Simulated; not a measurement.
## Which way does SnO2 + ZrS2 ⇌ SnS2 + ZrO2 run?

Plane-wave DFT with scalar-relativistic PAW potentials, cutoff 420 eV, Γ-centred meshes chosen by cell and gap, Gaussian smearing with energies taken to zero width. Every cell was relaxed (cell and atoms) in a run of its own, within the symmetry of its start. Functional: PBEsol.

Total energies hold large constants for each element; a whole number of eV per atom of each element is taken off below, which cancels in a balanced reaction.

| compound | lowest structure computed | structures tried | V (Å³/atom) | gap on mesh (eV) | E (eV per formula unit, common shift removed) |
| --- | --- | --- | --- | --- | --- |
| SnO2 | P4_2/mnm | 2 | 12.17 | 0.92 | -5.5338 |
| ZrS2 | P-3m1 | 1 | 22.36 | 0.77 | -4.1556 |
| SnS2 | P-3m1 | 5 | 23.40 | 1.44 | -0.8328 |
| ZrO2 | P2_1/c | 5 | 11.63 | 3.59 | -10.7722 |

Question: Work out the reaction energy at 0 K.

Answer: ΔE = E(SnS2) + E(ZrO2) − E(SnO2) − E(ZrS2) = -1.916 eV, or -185 kJ per mole of reaction (-319 meV/atom). The right side is lower: Sn takes S and Zr takes O. Pauling's electronegativities (Zr 1.33, Sn 1.96; O 3.44, S 2.58) would pair Zr with O, the most ionic bond; the result follows that. All four are computed as solids; where they are solids at ordinary conditions entropy changes little. A lower structure that wasn't tried would shift the value, and mixed crystals may lie lower than either side.

An odd mesh misses points on the zone edge, so a gap read on it can be too wide. Each cell of SnS2, ZrS2 holds layers, and where no dispersion correction was added their binding is poorly described.

Cost: 4 timed runs behind this (PBEsol cell relaxation; inputs of 3 to 12 atoms) needed 49 s to 1.9 min of wall time each, on 1 to 4 threads of various Arm Neoverse processors (where recorded). Launch command of the longest: `dft run input.yaml --threads 4 --pin off --max-ram 10240MiB --backend cpu --events-out ev --progress --plain --runs-dir out`. Some hosts were shared, and the program was a development build.
